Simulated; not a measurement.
# NiTe2 (Melonite) (P-3m1): relaxation of cell and atoms with revPBE+D3(BJ)

Aim: the relaxation of cell and atoms of NiTe2 (Melonite) with revPBE+D3(BJ).

All numbers are computed with an electronic-structure code; they aren't measurements. Logs are shortened: lines on timing, memory, paths and dates and some standing lists are left out, and cuts for length are marked.

### Step 1. The crystal as given

It takes space group P-3m1 (No. 164, trigonal). Conventional cell: a = 3.861 Å, b = 3.861 Å, c = 5.297 Å, α = 90.00°, β = 90.00°, γ = 120.00°. Around Te (site symmetry 3m) lie 3 Ni at 2.59 Å. Ni (site symmetry -3m) has 6 Te at 2.59 Å as nearest neighbours.

### Step 2. Relaxation of cell and atoms, revPBE+D3(BJ), collinear spin, ferromagnetic start

input.yaml

```yaml
crystal:
  lattice:
    - [3.861, 0.0, 0.0]
    - [-1.9305, 3.343724084, 0.0]
    - [0.0, 0.0, 5.297]
  atoms:
    - { symbol: Te, position: [0.6666666667, 0.3333333333, 0.75] }
    - { symbol: Te, position: [0.3333333333, 0.6666666667, 0.25] }
    - { symbol: Ni, position: [0.0, 0.0, 0.0], spin: 1.0 }
hamiltonian:
  xc: revpbe
  pseudopotentials: { kind: paw }
  dispersion: d3bj
magnetization:
  spin_polarized: true
kpoints:
  mp_grid: { grid: [8, 8, 5] }
scf:
  occupations: { method: fermi_dirac, width: 0.05 }
output:
  forces: true
  stress: true
relax:
  f_tol: 0.01
  max_steps: 40
  cell: { stress_tol: 0.05 }
```

Potentials or basis: built-in PAW.

Run with:

```
dft run input.yaml --threads 2 --pin off --max-ram 5632MiB --backend cpu --events-out ev --progress --plain --runs-dir out
```

The log of the run:

```text
Warning: RAYON_NUM_THREADS=2 ignored (pool sized by the plan → 2); use --threads N
Engine: dft, x86_64-unknown-linux-gnu
Pseudopotentials: kind: paw
Pseudopotential: Te, paw, valence charge 16, recommended cutoff 420 eV (normal), Te.paw
Pseudopotential: Ni, paw, valence charge 18, recommended cutoff 420 eV (normal), Ni.paw
Functional definition: revPBE
  parameter kappa = 1.245
  parameter beta = 0.06672455060314922
  exchange = pbe_x(kappa = kappa, mu = beta*pi^2/3)
  correlation = pbe_c(beta = beta)
Crystal: 3 atoms, lattice volume = 68.385 Å³
Basis set: ecut = 420 eV, 1325 PW (Γ), exchange–correlation on 54×54×72 points (8 copies of the dense FFT grid, shifted against one another)
Bands: 31, of which v1, the nominal top of the filled ones, is band 25 counted from 1 (24 counted from 0)
Symmetry: 12 space group operations
Space group: P-3m1 (ITA 164), of the structure as read, at distance tolerance 4.1e-5 Å
Magnetic group: BNS 164.85 (UNI 1315), of the structure as read, at distance tolerance 4.1e-5 Å
k-points: 40 of 320
Non-local potential: Te, projectors of the file, l = 0: 2, l = 1: 2, l = 2: 2, l = 3: 2
Non-local potential: Ni, projectors of the file, l = 0: 3, l = 1: 2, l = 2: 3, l = 3: 1
PAW form: soft (Blöchl's): semilocal exchange-correlation on the pseudo side does not see the compensation charge
PAW frozen core: Te, regenerated for the run's functional, and the local potential with it (the file was generated under x = pbe(κ = 0.804, μ = 0.2195149727645171), c = pbe(β = 0.06672455060314922))
PAW frozen core: Ni, regenerated for the run's functional, and the local potential with it (the file was generated under x = pbe(κ = 0.804, μ = 0.2195149727645171), c = pbe(β = 0.06672455060314922))
PAW one-centre angular grid: Te, 590 points (default); XC on 64 Gauss nodes
PAW one-centre angular grid: Ni, 590 points (default); XC on 64 Gauss nodes
Initial density: superposition of atomic densities (chi_scale 0.1, normalization cell)
Starting moments: Σ|m| = 1 μB on 1 of 3 sites
Initial wavefunctions: pseudopotential atomic-orbital guess
Functional: x = revpbe(κ = 1.245, μ = 0.2195149727645171), c = pbe(β = 0.06672455060314922)
SCF iter   1: F=—  HF=-19817.252729 eV  |F-HF|=—  |Δ(HF+E_count)|=         —  Δρ=4.02e-2 (↑1.35e-2 ↓4.02e-2)  dr2=1.66e0  dr2_m=2.60e-1  M=0.432 μB ∫|m|=0.719 μB  β_m=0.30  ethr=3.10e-3  ⟨swp⟩=6.8  Hψ=10310  notcnv=0
Mixer restart at iter 1: flushing history
preconditioner: auto → Kerker (q_TF=auto, 2.590 Å⁻¹)  [metal: Δε(μ)=0.016 eV  Ē_g=8.743 eV  σ=0.050 eV  W_gap=0.08  n_scr=22 (ndim 8)  ℏωp=21.1 eV  f_vac=0.004  D(μ)=1.08/eV (n_scr^D=2)]
spin=Collinear: Kerker preconditioning applied to the charge; magnetization (m = ρ↑ − ρ↓) channel mixes plain (no charge-response kernel on spin).
SCF iter   2: F=—  HF=-19818.172310 eV  |F-HF|=—  |Δ(HF+E_count)|=   9.20e-1  Δρ=3.13e-2 (↑1.35e-2 ↓3.13e-2)  dr2=1.14e0  dr2_m=2.10e-1  M=0.395 μB ∫|m|=0.636 μB  β_m=0.59  ethr=3.10e-3  ⟨swp⟩=2.0  Hψ=3516  notcnv=0  defer=60
SCF iter   3: F=—  HF=-19819.271186 eV  |F-HF|=—  |Δ(HF+E_count)|=    1.10e0  Δρ=2.94e-2 (↑8.19e-3 ↓2.94e-2)  dr2=1.11e0  dr2_m=7.36e-2  M=0.247 μB ∫|m|=0.335 μB  β_m=0.60  ethr=2.28e-3  ⟨swp⟩=3.0  Hψ=3614  notcnv=0  defer=60
SCF iter   4: F=—  HF=-19818.614703 eV  |F-HF|=—  |Δ(HF+E_count)|=   6.56e-1  Δρ=2.33e-2 (↑2.33e-2 ↓1.94e-2)  dr2=6.69e-1  dr2_m=1.37e-2  M=0.060 μB ∫|m|=0.130 μB  β_m=0.61  ethr=2.22e-3  ⟨swp⟩=3.0  Hψ=5468  notcnv=0  defer=57
SCF iter   5: F=—  HF=-19819.046466 eV  |F-HF|=—  |Δ(HF+E_count)|=   4.32e-1  Δρ=1.86e-2 (↑1.86e-2 ↓1.42e-2)  dr2=4.85e-1  dr2_m=5.12e-3  M=0.080 μB ∫|m|=0.126 μB  β_m=0.81  ethr=1.34e-3  ⟨swp⟩=2.1  Hψ=3527  notcnv=0  defer=56
SCF iter   6: F=—  HF=-19819.171812 eV  |F-HF|=—  |Δ(HF+E_count)|=   1.25e-1  Δρ=7.60e-3 (↑7.60e-3 ↓5.54e-3)  dr2=8.91e-2  dr2_m=9.47e-4  M=0.075 μB ∫|m|=0.091 μB  β_m=0.79  ethr=9.70e-4  ⟨swp⟩=2.1  Hψ=3359  notcnv=0  defer=56
SCF iter   7: F=—  HF=-19819.173979 eV  |F-HF|=—  |Δ(HF+E_count)|=         —  Δρ=2.31e-3 (↑8.69e-4 ↓2.31e-3)  dr2=9.77e-4  dr2_m=1.54e-3  M=0.038 μB ∫|m|=0.045 μB  β_m=0.79  ethr=1.78e-4  ⟨swp⟩=2.2  Hψ=4091  notcnv=0  defer=55
Mixer restart at iter 7: flushing history
SCF iter   8: F=—  HF=-19819.174650 eV  |F-HF|=—  |Δ(HF+E_count)|=   6.71e-4  Δρ=1.93e-3 (↑1.93e-3 ↓3.31e-4)  dr2=1.30e-3  dr2_m=6.67e-4  M=0.023 μB ∫|m|=0.028 μB  β_m=0.89  ethr=1.95e-6  ⟨swp⟩=2.0  Hψ=4667  notcnv=0  defer=55
SCF iter   9: F=—  HF=-19819.175861 eV  |F-HF|=—  |Δ(HF+E_count)|=   1.21e-3  Δρ=2.96e-3 (↑1.68e-3 ↓2.96e-3)  dr2=9.38e-3  dr2_m=2.71e-4  M=0.013 μB ∫|m|=0.017 μB  β_m=0.26  ethr=1.95e-6  ⟨swp⟩=2.1  Hψ=4922  notcnv=0  defer=55  recentre
SCF iter  10: F=—  HF=-19819.174314 eV  |F-HF|=—  |Δ(HF+E_count)|=   1.55e-3  Δρ=9.04e-4 (↑9.04e-4 ↓4.31e-4)  dr2=1.03e-4  dr2_m=2.74e-4  M=0.015 μB ∫|m|=0.018 μB  β_m=0.74  ethr=1.95e-6  ⟨swp⟩=2.0  Hψ=4836  notcnv=0  defer=55
SCF iter  11: F=—  HF=-19819.174307 eV  |F-HF|=—  |Δ(HF+E_count)|=   7.12e-6  Δρ=9.92e-5 (↑5.74e-5 ↓9.92e-5)  dr2=1.27e-6  dr2_m=3.67e-6  M=0.001 μB ∫|m|=0.002 μB  β_m=0.72  ethr=2.07e-7  ⟨swp⟩=2.0  Hψ=3861  notcnv=0  defer=55
[... 101 lines left out ...]
SCF iter   3: F=—  HF=-19819.254085 eV  |F-HF|=—  |Δ(HF+E_count)|=   5.76e-7  Δρ=5.40e-5 (↑5.39e-5 ↓5.40e-5)  dr2=4.07e-6  dr2_m=2.96e-13  M=-0.000 μB ∫|m|=0.000 μB  β_m=0.37  ethr=6.82e-8  ⟨swp⟩=2.0  Hψ=4175  notcnv=0
SCF iter   4: F=—  HF=-19819.254086 eV  |F-HF|=—  |Δ(HF+E_count)|=   6.55e-7  Δρ=9.01e-6 (↑9.01e-6 ↓9.00e-6)  dr2=1.57e-7  dr2_m=5.45e-14  M=-0.000 μB ∫|m|=0.000 μB  β_m=0.46  ethr=8.14e-9  ⟨swp⟩=1.4  Hψ=2556  notcnv=0
SCF iter   5: F=—  HF=-19819.254088 eV  |F-HF|=—  |Δ(HF+E_count)|=   2.10e-6  Δρ=1.16e-5 (↑1.16e-5 ↓1.16e-5)  dr2=4.08e-7  dr2_m=3.55e-14  M=-0.000 μB ∫|m|=0.000 μB  β_m=0.46  ethr=3.15e-10  ⟨swp⟩=2.0  Hψ=4376  notcnv=0
SCF iter   6: F=—  HF=-19819.254089 eV  |F-HF|=—  |Δ(HF+E_count)|=   1.48e-6  Δρ=9.89e-6 (↑9.89e-6 ↓9.88e-6)  dr2=2.25e-7  dr2_m=1.40e-14  M=-0.000 μB ∫|m|=0.000 μB  β_m=0.63  ethr=3.15e-10  ⟨swp⟩=2.1  Hψ=3952  notcnv=0
SCF iter   7: F=—  HF=-19819.254091 eV  |F-HF|=—  |Δ(HF+E_count)|=   1.25e-6  Δρ=3.98e-6 (↑3.98e-6 ↓3.98e-6)  dr2=3.27e-8  dr2_m=3.52e-16  M=-0.000 μB ∫|m|=0.000 μB  β_m=0.78  ethr=3.15e-10  ⟨swp⟩=2.5  Hψ=4632  notcnv=0
SCF iter   8: F=—  HF=-19819.254091 eV  |F-HF|=—  |Δ(HF+E_count)|=   1.43e-7  Δρ=2.48e-7 (↑2.47e-7 ↓2.48e-7)  dr2=7.36e-11  dr2_m=1.78e-16  M=0.000 μB ∫|m|=0.000 μB  β_m=0.79  ethr=6.55e-11  ⟨swp⟩=2.7  Hψ=4710  notcnv=0
SCF iter   9: F=—  HF=-19819.254091 eV  |F-HF|=—  |Δ(HF+E_count)|=  1.82e-10  Δρ=5.41e-8 (↑5.36e-8 ↓5.41e-8)  dr2=4.57e-12  dr2_m=4.63e-17  M=0.000 μB ∫|m|=0.000 μB  β_m=0.76  ethr=1.00e-12  ⟨swp⟩=2.0  Hψ=3142  notcnv=0
SCF iter  10: F=—  HF=-19819.254091 eV  |F-HF|=—  |Δ(HF+E_count)|=  1.82e-11  Δρ=3.47e-8 (↑3.47e-8 ↓3.44e-8)  dr2=2.61e-12  dr2_m=1.56e-17  M=0.000 μB ∫|m|=0.000 μB  β_m=0.80  ethr=1.00e-12  ⟨swp⟩=1.0  Hψ=2480  notcnv=0
SCF iter  11: F=-19819.254091 eV  HF=-19819.254091 eV  |F-HF|=1.82e-11  |Δ(HF+E_count)|=  1.46e-11  Δρ=9.54e-8 (↑9.54e-8 ↓9.53e-8)  dr2=2.07e-11  dr2_m=1.46e-18  M=0.000 μB ∫|m|=0.000 μB  ethr=1.00e-12  ⟨swp⟩=4.1  Hψ=10038  notcnv=0
the starting moments were not kept: the SCF closed with an absolute magnetisation of 1.7e-9 μB, where they sum to 1 μB in size (1 site). That is at most 0.1 of that sum. Measured as dr2_m measures the in/out step, that magnetisation stands 4.4e-18 eV from none, at or under the dr2_threshold of 3.0e-11 eV: it is no larger than a step whose dr2_m would equal this threshold.
SCF 7 converged in 11 iterations: F = -19819.254091 eV  dr2 = 2.07e-11
relax step   7: F+E_penalty+E_count = -19819.25409086 eV  Δ(F+E_penalty+E_count) = +1.299e-3 eV  max|allowed force component| = 1.268e-4 eV/Å  Δτ_max = 0.0000 Å  P = +0.008 GPa  Ω = 63.605 Å³  stress off target by 8.34e-3 GPa  SCF on the basis re-selected at this cell (its energy is not comparable with the rows above)  (11 SCF iters)
basis re-selected at this cell: Δ(F+E_penalty+E_count) = +1.299e-3 eV, ΔP = +0.008 GPa vs the last step (what re-selecting the basis moved, of the pressure what is left beyond the Pulay correction that the steps carried, after the strain that the cell walked since its last selection, with what the two solves' SCF thresholds leave and, on support functions, any second-order correction that the steps lacked; it is no measure of the basis error at this ecutwfc). This SCF's stress stands 8.34e-3 GPa from its target on what of the cell is left free (relax.cell.stress_tol is 5.00e-2 GPa) and its largest allowed force component is 1.27e-4 eV/Å (relax.f_tol is 1.00e-2 eV/Å): within both
SCF converged after 11 iterations
Magnetization: 0.0000 μB (25.0000 up, 25.0000 down)
Absolute magnetization: 0.0000 μB (∫|ρ↑−ρ↓|, with the PAW one-centre terms)
Spin contamination: 0.0000 ħ² per cell (⟨S²⟩ above its minimum at these occupations)
Per-site moments (μB) at R_I (Å): [(-4.1787633894458923e-11, 1.0593022224946362), (-4.1787805144189605e-11, 1.0593022224946362), (1.1442955216509261e-9, 1.0593022224946362)]
Free energy (F): -19819.254091 eV
Harris-Foulkes:  -19819.254091 eV  (|F-HF|=1.82e-11)
Internal energy: -19819.240009 eV  (E = F + TS)
E sigma→0 (E₀):  -19819.247050 eV
Entropy (-TS):   -0.014082 eV (-4.694 meV/atom)
Fermi energy:    13.700977 eV
--- Per-component energies (eV) ---
  E_band       = -754.746030
  E_kinetic    = 647.874941
  E_local      = -6621.388238  (includes V_loc(G=0)·N_el)
  E_nonlocal   = 16.250037
  E_hartree    = 3405.955158
  E_xc         = -335.216142
  E_vxc        = -319.744476  (∫ρ·V_xc dr)
  E_paw        = -10973.885352  (= ΣΔE_a)
  E_vpaw       = -1289.649112  (= ΣTr[D̂ρ^β])
  E_aug_tail   = 0.000118  (compensation charges beyond the density's cutoff)
  E_ewald      = -5955.757414
  E_disp       = -2.985994  (pairwise vdW)
  E_core_change = -0.087124  (= ΣΔE_core)
  E_smearing   = -0.014082  (= −TS)
  E_closure    = 0.000000  (closes the sum)
  Σ components = -19819.254091   (vs F -19819.254091, Δ=0.00e0)
--- Forces (eV/Å), atoms counted from 1 ---
  atom   1  Te     0.00000000    -0.00000000    -0.00012679
  atom   2  Te    -0.00000000     0.00000000     0.00012679
  atom   3  Ni    -0.00000000    -0.00000000     0.00000000
  max |Σ_I F_I| component: 2.89e-19 eV/Å
--- Stress (GPa, compression-positive) ---
        0.008336      -0.000000      -0.000000
       -0.000000       0.008336       0.000000
       -0.000000       0.000000       0.007349
  P = ⅓ Tr σ = 0.0080 GPa (0.080 kbar)
--- Relaxed structure (6 steps of the walk, 6 accepted, 1 SCFs on fresh bases) ---
  F+E_penalty+E_count = -19819.25409086 eV   max|allowed force component| = 1.268e-4 eV/Å   (the final SCF, on the basis selected at the relaxed cell)
  cell:  # Å, volume = 63.6050 Å³
    - [3.827288407725353, -1.943403642409059e-33, -3.077267586766673e-17]
    - [-1.9136442038626764, 3.31452898869985, 1.5386337933833364e-17]
    - [-4.2217784012254913e-17, 1.706005996415981e-33, 5.013931477232995]
  atoms:
    - { symbol: Te, position: [0.6666666666666665, 0.33333333333333337, 0.7390448871985918] }
    - { symbol: Te, position: [0.33333333333333337, 0.6666666666666667, 0.2609551128014081] }
    - { symbol: Ni, position: [1.3554197790792905e-34, -1.9199450433122318e-35, 0.0] }
```

Wall time 12 s (2 threads of AMD EPYC 9R45 (Zen 5), shared host); peak memory 0.53 GiB.

Results:

| Item | Value |
| --- | --- |
| Free energy | -19819.2541 eV |
| Relaxed volume | 21.20 Å³/atom |
| Relaxed cell | a = 3.827 Å, b = 3.827 Å, c = 5.014 Å, α = 90.00°, β = 90.00°, γ = 120.00° |
| Space group after relaxing (to 0.05 Å) | P-3m1 (No. 164) |
| Energy gained by relaxing | 26.6 meV/atom |
| Ionic steps | 7 |
| Pressure after relaxing | 0.0 GPa |
| Net moment | 0.00 μB per cell |
| Absolute moment | 0.00 μB per cell |

The path:
```
step  energy change (eV)  largest force (eV/Å)  volume (Å³)
   1              0.0000                0.0899        68.38
   2             -0.0404                0.5220        61.80
   3             -0.0751                0.0517        64.33
   4             -0.0810                0.0154        63.47
   5             -0.0810                0.0204        63.64
   6             -0.0811                0.0002        63.61
   7             -0.0798                0.0001        63.61
```

Final structure:
```xyz
3
Lattice="3.8273 0.0000 0.0000 -1.9136 3.3145 0.0000 0.0000 0.0000 5.0139" Properties=species:S:1:pos:R:3 pbc="T T T"
Te    1.9136    1.1048    3.7055
Te    0.0000    2.2097    1.3084
Ni    0.0000    0.0000    0.0000
```

Caveat: the plane-wave basis is chosen anew once the cell has moved, so the energies of steps on either side of that aren't comparable; the PAW data sets come from PBE, with cores solved anew for the run's functional, which leaves a small shift of forces and pressure; the starting moments weren't kept. Spin-orbit coupling is left out, which matters for the levels of Te.
